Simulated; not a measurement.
# ScF3: the gap against volume

ScF3, Pm-3m, a = 3.973 Å. The structure is a COD entry; whether it is the stable form wasn't checked. The program: LDA, PAW, 420 eV, Γ-centred 6×6×6 mesh on 4 atoms, Gaussian smearing 0.02 eV; no spin polarisation. Symmetry fixes shape and atoms, so the cell is only scaled; x = ln(V/V0) with V0 = 15.678 Å³/atom. The gap is read at the mesh points alone.

```tsv
x	gap y (eV)
-0.1278	6.983
-0.0943	6.824
-0.0619	6.667
-0.0305	6.515
0.0000	6.363
0.0296	6.215
0.0583	?
0.0953	5.876
```

Fit a straight line to the other rows, give the volume deformation potential of the gap and its pressure coefficient, and predict the missing gap. B0 = 106.6 GPa.

Means x = -0.02709, y = 6.4919; Σ(Δx)² = 0.03481, ΣΔxΔy = -0.1725; the slope is their ratio. y = 6.3576 − 4.9561 x. The slope is the deformation potential a = dE_g/d ln V = -4.96 eV, and dE_g/dP = −a/B0 = 46.5 meV/GPa. At x = 0.0583 the fit asked for gives 6.069 eV. The run gave 6.068 eV, so the fit is 0.001 eV too high, within the rms miss on the fitted rows (0.006 eV).

Semilocal functionals give gaps under the measured ones; changes of the gap mostly carry over better.

Wall-clock times with 4 atoms in the input, where recorded: LDA single point (7 runs), 0.72 to 0.97 s each; LDA cell relaxation, 5.2 s. They ran on one thread of Intel Xeon 6975P-C (Granite Rapids). The times give a sense of scale, and aren't a controlled comparison. The hosts were shared, so the times are rough. The program was a development build.
